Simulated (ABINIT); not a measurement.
Runs of ABINIT 10.8.3 (patched build) on InAs. It takes space group P6_3mc (No. 186, hexagonal). Conventional cell: a = 4.311 Å, b = 4.311 Å, c = 7.089 Å, α = 90.00°, β = 90.00°, γ = 120.00°. In (site symmetry 3m) has 4 As at 2.64 to 2.65 Å as nearest neighbours. As (site symmetry 3m) is surrounded by 4 In at 2.64 to 2.65 Å. Measurements of this composition are mostly on another form, of space group No. 216.

| task | level | potentials or basis | cell | cutoff (eV) | cell freedom (optcell) | optimiser (ionmov) | cutoff smearing ecutsm (Ha) | force stop (Ha/bohr) | fine-grid cutoff | gap on the mesh (eV) | largest force (eV/Å) |
| --- | --- | --- | --- | --- | --- | --- | --- | --- | --- | --- | --- |
| single point | LDA | PseudoDojo NC SR LDA v0.4.1 standard | as given | 925 | - | - | - | - | - | none | 0.01 |
| single point | PBE | PseudoDojo NC SR PBE v0.5 standard | as given | 1143 | - | - | - | - | - | none | (a) |
| relaxation of cell and atoms | PBEsol | JTH PAW PBE v2.0 sp | relaxed | 272 | 2 | 22 | 0.5 | 2e-05 | 544.228 eV | none | - |
| single point | PBEsol | JTH PAW PBE v2.0 sp | cell relaxed | 272 | - | - | - | - | 544.228 eV | none | - |

Alike in all rows: no spin polarisation; k mesh 5 × 5 × 3; smearing fermi-dirac 0.05 eV.

Question: Estimate the missing entries.

Answer: (a) 0.02.

Caveats: this crystal is a semiconductor, whose small gap the functional closes, so the metal is an error of the method; the PAW data sets were made with another functional, which shifts forces and pressure a little (some runs); this set keeps more shells in the core, which shifts pressures and gaps (some runs); the atomic spheres overlap (some runs).

A k mesh can miss the band edges, and the runs leave out spin-orbit coupling on As, In.

A gap of «none» marks a metal or a gap under the smearing width.

The runs don't all hold the same shells in valence.

Wall time of the runs with 4 atoms in the input: PBEsol single point, 12 s; PBEsol cell relaxation, 2.1 min; PBE single point, 2.9 min; LDA single point, 5.1 min. They ran on one thread of various Arm Neoverse and Intel Xeon processors. Launch command: `abinit run.abi > log 2>&1`. This isn't a like-for-like benchmark. The hosts were shared with other jobs.
